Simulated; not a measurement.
BaCd (distorted cell), a single point

Computed with an electronic-structure code through its Python package.

Run as a notebook:

In [1]:
```python
from pathlib import Path

import dft as az
import numpy as np
```

In [2]:
```python
crystal = (
    az.Lattice.of((4.20572, 0.04504, 0.05392), (0.04504, 4.37157, -0.05658), (0.05392, -0.05658, 4.29405))
    .atom("Ba", (0.00494, 0.01555, 0.01027))
    .atom("Cd", (0.5028, 0.51174, 0.48825))
)
```

In [3]:
```python
crystal.resolved().sites[-1]
```
Out [3]:
```text
Site(symbol='Cd', position=(0.5028, 0.51174, 0.48825), moment=None, axis=None, held=None, saved=None)
```

In [4]:
```python
calculation = crystal.calculation()
calculation = calculation.functional("PBE").basis(20 * az.Ry, xc_grid=1)
calculation = calculation.kpoints(3, shift=0.5).occupations("fermi_dirac", width=20 * az.meV)
calculation = calculation.mixing("anderson", ndim=12, beta=0.2).scf(max_iterations=60, extra_bands=16, lower_state_search="off")
calculation = calculation.density()
calculation = calculation.potential()
calculation = calculation.electron_localization_function()
calculation = calculation.output_files(volumetric_format="npy")
result = calculation.run(threads=1)
data = result.report
```
```text
DeckWarning: basis.ecutwfc = 272.11386245988 eV is below the records' recommended 420 eV, and the density's cutoff is lower with it unless basis.ecutrho_ratio is high enough to keep the records' density cutoff: compare with a run at a higher cutoff
```

In [5]:
```python
data["kweights"]
```
Out [5]:
```text
[0.07407407407407407, 0.07407407407407407, 0.07407407407407407, 0.07407407407407407,
 0.07407407407407407, 0.07407407407407407, 0.07407407407407407, 0.07407407407407407,
 0.07407407407407407, 0.07407407407407407, 0.07407407407407407, 0.07407407407407407,
 0.07407407407407407, 0.037037037037037035]
```

In [6]:
```python
data["n_iterations"], data["closed_by"]
```
Out [6]:
```text
(8, 'deck_thresholds')
```

In [7]:
```python
data["kpoints_frac"][:4]
```
Out [7]:
```text
[[0.16666666666666666, 0.16666666666666666, 0.16666666666666666],
 [0.16666666666666666, 0.16666666666666666, -0.5],
 [0.16666666666666666, 0.16666666666666666, -0.16666666666666674],
 [0.16666666666666666, -0.5, 0.16666666666666666]]
```

In [8]:
```python
energy = data["free_energy_ev"]
print("BaCd: {:.6f} eV = {:.6f} Ry = {:.6f} Ha".format(energy, energy / 13.605693, energy / 27.211386))
print("Fermi level {:.4f} eV, {} k-points, {} symmetry operations".format(data["fermi_energy_ev"], data["n_kpoints"], data["n_symmetry_ops"]))

problems = list(data["published_state_doubts"])
if not data["converged"] or data.get("closed_by") != "deck_thresholds":
    problems.append("loop closed by " + str(data.get("closed_by")))
print("accepted" if not problems else f"check before use: {problems}")
```
```text
BaCd: -14204.095591 eV = -1043.981780 Ry = -521.990890 Ha
Fermi level 8.8341 eV, 14 k-points, 1 symmetry operations
accepted
```

In [9]:
```python
folder = Path(result.write_results("fields"))
print("densities in e/A^3, potentials in eV, ELF without unit")
for name in sorted(p.name for p in folder.glob("*.npy")):
    field = np.load(folder / name)
    print(f"{name:16s} {str(field.shape):16s} min {field.min():10.4f}  mean {field.mean():10.4f}  max {field.max():10.4f}")

terms = data["components"]
{name: round(terms[name], 3) for name in ("e_kinetic", "e_hartree", "e_xc", "e_local", "e_nonlocal")}
```
```text
densities in e/A^3, potentials in eV, ELF without unit
elf.npy          (24, 24, 24)     min     0.0000  mean     0.2895  max     0.9195
rho.npy          (24, 24, 24)     min     0.0284  mean     0.3802  max    25.8923
v_es.npy         (24, 24, 24)     min   -39.8445  mean     5.0252  max    12.2163
v_tot.npy        (24, 24, 24)     min   -65.6685  mean    -3.6780  max     5.4224
```
Out [9]:
```text
{'e_kinetic': 678.348,
 'e_hartree': 1999.814,
 'e_xc': -345.49,
 'e_local': -4394.89,
 'e_nonlocal': 83.326}
```

Notes:
- These settings explore the input space; cutoff and mesh may be short of convergence.
- The cutoff lies under the one recommended for these potentials.
- The energy terms are those on the plane-wave grid, with the one-centre PAW part apart; the terms shown are only some of the summands, so they needn't add up to F.
- For a metal this mesh is far too coarse, so the numbers only illustrate the procedure.
- An absolute Fermi energy rests on an arbitrary zero of the periodic potential and has no direct meaning.
- Grid values close to the nuclei reflect the PAW or pseudopotential construction, not the all-electron fields.
- The cell is a database structure, distorted on purpose.
- Warnings are shown shortened and without file and line.
- Run time: 2.8 s on 1 thread of Arm Neoverse V2 (shared host), peak memory 0.36 GiB.

(Lines on the test bed's own set-up are left out of the output.)
